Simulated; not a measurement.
Crystal: AlRh.

```
Rh Al
1.0
     2.97732    0.00000    0.00000
     0.00000    2.97732    0.00000
     0.00000    0.00000    2.97732
Rh Al
1 1
Direct
  0.50000 0.50000 0.50000
  0.00000 0.00000 0.00000
```

The cell comes from a database or a generator and needn't be the stable form of this composition.

```yaml
Program: an electronic-structure code
Task: relaxation of cell and atoms
Functional: PBE
Potentials_or_basis: built-in PAW
Cutoff: "420 eV (not typed: the program's choice for these potentials)"
k_mesh: 9 × 9 × 9
Occupations: fermi-dirac, width 0.05 eV
Spin: no spin polarisation
```

At the start: volume 13.20 Å³/atom.

Q: How do energy, volume and symmetry change on relaxing?

A: It ends after 4 steps and the volume is 13.51 Å³/atom (+2.4 %); space group Pm-3m (No. 221, to 0.05 Å).

Step by step:
```csv
step,energy change (eV),largest force (eV/Å),volume (Å³)
1,0.0000,0.0000,26.39
2,-0.0087,0.0000,27.11
3,-0.0089,0.0000,27.02
4,-0.0093,0.0000,27.02
```

Final structure:
```yaml
crystal:
  lattice:
    - [3.00081, 0.00000, 0.00000]
    - [0.00000, 3.00081, 0.00000]
    - [0.00000, 0.00000, 3.00081]
  atoms:
    - { symbol: Rh, position: [0.50000, 0.50000, 0.50000] }
    - { symbol: Al, position: [0.00000, 0.00000, 0.00000] }
```

Caveat: the plane-wave basis is chosen anew once the cell has moved, so the energies of steps on either side of that aren't comparable.

Time and hardware: the PBE cell relaxation behind this (2 atoms in its input) took 2.7 s of wall time on 2 threads of Intel Xeon Platinum 8259CL (Skylake/Cascade Lake), with a peak memory of 0.36 GiB. The command was `dft run input.yaml --threads 2 --pin off --max-ram 5632MiB --backend cpu --events-out ev --progress --plain --runs-dir out`. The host was shared, and the program was a development build.
